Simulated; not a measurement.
Si:

```
CELL_PARAMETERS angstrom
0.00000 2.72185 2.72185
2.72185 0.00000 2.72185
2.72185 2.72185 0.00000
ATOMIC_POSITIONS crystal
Si 0.50000 0.50000 0.50000
Si 0.75000 0.75000 0.75000
```

* Program: an electronic-structure code
* Task: relaxation of cell and atoms
* Functional: LDA
* Potentials or basis: built-in PAW
* Cutoff: 420 eV (not typed: the program's choice for these potentials)
* k mesh: 8 × 8 × 8
* Occupations: fermi-dirac, width 0.05 eV
* Spin: no spin polarisation

At the start: volume 20.16 Å³/atom.

How do energy, volume and symmetry change on relaxing?

It ends after 4 steps and the volume is 19.70 Å³/atom (-2.3 %); space group Fd-3m (No. 227, to 0.05 Å).

Step by step:
```
step  energy change (eV)  largest force (eV/Å)  volume (Å³)
   1              0.0000                0.0000        40.33
   2             -0.0060                0.0000        39.63
   3             -0.0064                0.0000        39.41
   4             -0.0062                0.0000        39.41
```

Final structure:
```cif
data_structure
_symmetry_space_group_name_H-M 'P 1'
_symmetry_Int_Tables_number 1
_cell_length_a 3.8197
_cell_length_b 3.8197
_cell_length_c 3.8197
_cell_angle_alpha 60.000
_cell_angle_beta 60.000
_cell_angle_gamma 60.000
_cell_volume 39.41
loop_
_atom_site_label
_atom_site_type_symbol
_atom_site_fract_x
_atom_site_fract_y
_atom_site_fract_z
_atom_site_occupancy
Si1 Si 0.50000 0.50000 0.50000 1
Si2 Si 0.75000 0.75000 0.75000 1
```

Caveat: the plane-wave basis is chosen anew once the cell has moved, so the energies of steps on either side of that aren't comparable; the PAW data sets come from PBE, with cores solved anew for the run's functional, which leaves a small shift of forces and pressure.

Cost: the LDA cell relaxation behind this (2 atoms in its input) took 1.7 s on 2 threads of Arm Neoverse V1, with a peak memory of 0.27 GiB. Launch command: `dft run input.yaml --threads 2 --pin off --max-ram 5632MiB --backend cpu --events-out ev --progress --plain --runs-dir out`. The host was shared, so the time is rough. The program was a development build.
